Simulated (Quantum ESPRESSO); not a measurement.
# ZrSeS (P3m1) in Quantum ESPRESSO: a series of runs, part 2 of 2

Quantum ESPRESSO 7.5. Earlier steps stand in the parts before.

### Step 4. Single point, LDA, 24.30 Å³/atom

pw.in reads:

```
&CONTROL
  calculation = 'scf'
  prefix = 'pwscf'
  outdir = './tmp'
  pseudo_dir = './pseudo'
  tprnfor = .true.
  tstress = .true.
  disk_io = 'nowf'
/
&SYSTEM
  ibrav = 0
  nat = 3
  ntyp = 3
  ecutwfc = 45
  ecutrho = 360
  nbnd = 19
  occupations = 'smearing'
  smearing = 'fd'
  degauss = 0.00367493
/
&ELECTRONS
  conv_thr = 6d-10
  electron_maxstep = 120
  mixing_beta = 0.5
/
ATOMIC_SPECIES
Zr    91.2240 zr_lda_v1.uspp.F.UPF
Se    78.9710 se_lda_v1.uspp.F.UPF
S     32.0600 s_lda_v1.4.uspp.F.UPF
CELL_PARAMETERS angstrom
   3.6993416233    0.0000000000    0.0000000000
  -1.8496708116    3.2037238230    0.0000000000
   0.0000000000    0.0000000000    6.1505562282
ATOMIC_POSITIONS crystal
Zr     0.0000000000    0.0000000000    0.0125095500
Se     0.6666666667    0.3333333333    0.7533784300
S      0.3333333333    0.6666666667    0.2341120300
K_POINTS automatic
8 8 5 0 0 0
```

Command:

```bash
$ OMP_NUM_THREADS=1 mpirun -n 2 pw.x -nk 2 -in pw.in > pw.out
```

It converged, with:

```yaml
Free_energy: -2270.7235 eV
Pressure: -1.1 GPa
Largest_force: 0.223 eV/Å
Band_gap_on_the_k_mesh: 0.56 eV, indirect (least direct gap 1.16 eV)
```

Caveat: an odd mesh through Γ misses points on the zone boundary, where band edges often lie.

### Step 5. Single point, LDA, 24.80 Å³/atom

pw.in: that of step 4 with these lines changed.

```diff
@@ -30,5 +30,5 @@
 CELL_PARAMETERS angstrom
-   3.6993416233    0.0000000000    0.0000000000
-  -1.8496708116    3.2037238230    0.0000000000
-   0.0000000000    0.0000000000    6.1505562282
+   3.7248551304    0.0000000000    0.0000000000
+  -1.8624275651    3.2258191683    0.0000000000
+   0.0000000000    0.0000000000    6.1929751978
 ATOMIC_POSITIONS crystal
```

Command:

```bash
$ OMP_NUM_THREADS=1 mpirun -n 2 pw.x -nk 2 -in pw.in > pw.out
```

It converged, with:

* Free energy: -2270.7046 eV
* Pressure: -2.9 GPa
* Largest force: 0.111 eV/Å
* Band gap on the k mesh: 0.59 eV, indirect (least direct gap 1.17 eV)

Caveat: an odd mesh through Γ misses points on the zone boundary, where band edges often lie.

### Step 6. Single point, LDA, 25.31 Å³/atom

pw.in: that of step 5 with these lines changed.

```diff
@@ -30,5 +30,5 @@
 CELL_PARAMETERS angstrom
-   3.7248551304    0.0000000000    0.0000000000
-  -1.8624275651    3.2258191683    0.0000000000
-   0.0000000000    0.0000000000    6.1929751978
+   3.7500238339    0.0000000000    0.0000000000
+  -1.8750119169    3.2476159049    0.0000000000
+   0.0000000000    0.0000000000    6.2348208942
 ATOMIC_POSITIONS crystal
```

Potentials or basis: GBRV 1.5 LDA.

Command:

```bash
$ OMP_NUM_THREADS=1 mpirun -n 2 pw.x -nk 2 -in pw.in > pw.out
```

The run converged. Its results:

| Item | Value |
| --- | --- |
| Free energy | -2270.6703 eV |
| Pressure | -4.4 GPa |
| Largest force | 0.328 eV/Å |
| Band gap on the k mesh | 0.61 eV, indirect (least direct gap 1.18 eV) |

Caveat: an odd mesh through Γ misses points on the zone boundary, where band edges often lie.

### Step 7. Single point, LDA, 25.82 Å³/atom

pw.in: that of step 6 with these lines changed.

```diff
@@ -30,5 +30,5 @@
 CELL_PARAMETERS angstrom
-   3.7500238339    0.0000000000    0.0000000000
-  -1.8750119169    3.2476159049    0.0000000000
-   0.0000000000    0.0000000000    6.2348208942
+   3.7748591526    0.0000000000    0.0000000000
+  -1.8874295762    3.2691239218    0.0000000000
+   0.0000000000    0.0000000000    6.2761123021
 ATOMIC_POSITIONS crystal
```

Command:

```bash
$ OMP_NUM_THREADS=1 mpirun -n 2 pw.x -nk 2 -in pw.in > pw.out
```

The run converged. Its results:

| Quantity | Value |
| --- | --- |
| Free energy | -2270.6222 eV |
| Pressure | -5.8 GPa |
| Largest force | 0.529 eV/Å |
| Band gap on the k mesh | 0.63 eV, indirect (least direct gap 1.18 eV) |

Caveat: an odd mesh through Γ misses points on the zone boundary, where band edges often lie.

### Step 8. Single point, LDA, 26.32 Å³/atom

pw.in: that of step 7 with these lines changed.

```diff
@@ -30,5 +30,5 @@
 CELL_PARAMETERS angstrom
-   3.7748591526    0.0000000000    0.0000000000
-  -1.8874295762    3.2691239218    0.0000000000
-   0.0000000000    0.0000000000    6.2761123021
+   3.7993719119    0.0000000000    0.0000000000
+  -1.8996859559    3.2903525940    0.0000000000
+   0.0000000000    0.0000000000    6.3168674201
 ATOMIC_POSITIONS crystal
```

Command:

```bash
$ OMP_NUM_THREADS=1 mpirun -n 2 pw.x -nk 2 -in pw.in > pw.out
```

Results (log left out):

```yaml
Free_energy: -2270.5617 eV
Pressure: -7.0 GPa
Largest_force: 0.716 eV/Å
Band_gap_on_the_k_mesh: 0.65 eV, indirect (least direct gap 1.18 eV)
```

Caveat: an odd mesh through Γ misses points on the zone boundary, where band edges often lie.

### Step 9. Single point, LDA, 26.83 Å³/atom

pw.in: that of step 8 with these lines changed.

```diff
@@ -30,5 +30,5 @@
 CELL_PARAMETERS angstrom
-   3.7993719119    0.0000000000    0.0000000000
-  -1.8996859559    3.2903525940    0.0000000000
-   0.0000000000    0.0000000000    6.3168674201
+   3.8235723854    0.0000000000    0.0000000000
+  -1.9117861927    3.3113108189    0.0000000000
+   0.0000000000    0.0000000000    6.3571033292
 ATOMIC_POSITIONS crystal
```

Potentials or basis: GBRV 1.5 LDA.

Command:

```bash
$ OMP_NUM_THREADS=1 mpirun -n 2 pw.x -nk 2 -in pw.in > pw.out
```

Results (log left out):

```yaml
Free_energy: -2270.4900 eV
Pressure: -8.1 GPa
Largest_force: 0.889 eV/Å
Band_gap_on_the_k_mesh: 0.67 eV, indirect (least direct gap 1.18 eV)
```

Caveat: an odd mesh through Γ misses points on the zone boundary, where band edges often lie.

### Step 10. Equation of state, LDA

No new run: the results of the series are fitted here.

What came out:

```
Equilibrium volume                        : 24.00 Å³/atom
Bulk modulus at fixed shape and positions : 92 GPa
Pressure derivative of the bulk modulus   : 4.2
```

Energy against volume, from the lowest point:
```tsv
volume (Å³/atom)	energy (meV/atom)
23.792	0.00
24.298	0.56
24.804	6.85
25.311	18.28
25.817	34.31
26.323	54.49
26.829	78.37
```

Caveat: the cell was scaled at fixed shape and fractional positions, which overstates the stiffness of a crystal with free parameters, most of all of layers and chains.
